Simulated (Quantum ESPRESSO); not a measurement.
## BeSe in Quantum ESPRESSO: the effect of functional

The system is BeSe.

```xyz
2
Lattice="0.0000 2.5350 2.5350 2.5350 0.0000 2.5350 2.5350 2.5350 0.0000" Properties=species:S:1:pos:R:3 pbc="T T T"
Se    3.8025    3.8025    3.8025
Be    0.0000    0.0000    0.0000
```

Alike in all runs:

| Quantity | Value |
| --- | --- |
| Program | Quantum ESPRESSO 7.5 |
| Task | dielectric tensor |
| Cutoff | 612 eV |
| Density cutoff | 4898 eV |
| k mesh | 6 × 6 × 6, shifted |
| Occupations | fermi-dirac, width 0.05 eV |
| Spin | no spin polarisation |

**Question.** One run gave: pressure 0.7 GPa; dielectric constant 6.14 mean. Which functional did it use?
A. AM05
B. LDA
C. WC
D. PBEsol
E. BLYP

**Answer.** B.

```tsv
functional	potentials or basis	pressure (GPa)	dielectric constant (mean)
LDA	GBRV 1.5 LDA	0.7	6.14
PBEsol	GBRV 1.5 PBEsol	3.1	6.17
WC	GBRV 1.5 PBE	3.7	6.17
BLYP	GBRV 1.5 PBE	8.8	5.87
AM05	GBRV 1.5 PBE	3.8	6.15
```

Caveats: the cell is more than 3 GPa from zero pressure, which shifts response properties (some runs); the potentials were made for another functional, which shifts forces and pressure (some runs).

Runs at the PBE level aren't shown here.

Run times: 5 timed runs behind this (inputs of 2 atoms) needed 2.1 to 2.3 min of wall time each (median 2.2 min), on one thread of Intel Xeon at 2.5 GHz (Skylake/Cascade Lake). The hosts were shared with other jobs, which can slow a run.
